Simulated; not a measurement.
The system is HgS.

```
Hg S
1.0
     0.00000    2.92585    2.92585
     2.92585    0.00000    2.92585
     2.92585    2.92585    0.00000
Hg S
1 1
Direct
  0.00000 0.00000 0.00000
  0.75000 0.75000 0.75000
```

Measurements of this composition are mostly on another form, of space group No. 152.

| Property | Result |
| --- | --- |
| Program | unnamed code |
| Task | relaxation of cell and atoms |
| Functional | BLYP |
| Dispersion | D4 |
| Potentials or basis | all-electron LAPW, scalar-relativistic |
| Basis error allowed | 0.001 eV/atom |
| k mesh | 8 × 8 × 8 |
| Occupations | fermi-dirac, width 0.05 eV |
| Spin | no spin polarisation |

At the start: volume 25.05 Å³/atom.

Problem. How do energy, volume and symmetry change on relaxing?

Solution. Over 3 steps the energy falls by 18.8 meV/atom and the volume is 26.69 Å³/atom (+6.6 %); space group F-43m (No. 216, to 0.05 Å).

The path:
| step | energy change (eV) | largest force (eV/Å) | volume (Å³) |
| --- | --- | --- | --- |
| 1 | 0.0000 | 0.0000 | 50.09 |
| 2 | -0.0376 | 0.0000 | 53.38 |
| 3 | -0.0376 | 0.0000 | 53.38 |

Final structure:
```xyz
2
Lattice="0.0000 2.9884 2.9884 2.9884 0.0000 2.9884 2.9884 2.9884 0.0000" Properties=species:S:1:pos:R:3 pbc="T T T"
Hg    0.0000    0.0000    0.0000
S     4.4827    4.4827    4.4827
```

Cost: the BLYP+D4 cell relaxation behind this (2 atoms in its input) took 56 s (wall time) on one thread of Intel Xeon at 2.5 GHz (Skylake/Cascade Lake), with a peak memory of 0.34 GiB. Launch command: `dft run input.yaml --threads 1 --pin off --max-ram 3072MiB --backend cpu --events-out ev --progress --plain --runs-dir out`. The host was shared, and the program was a development build.
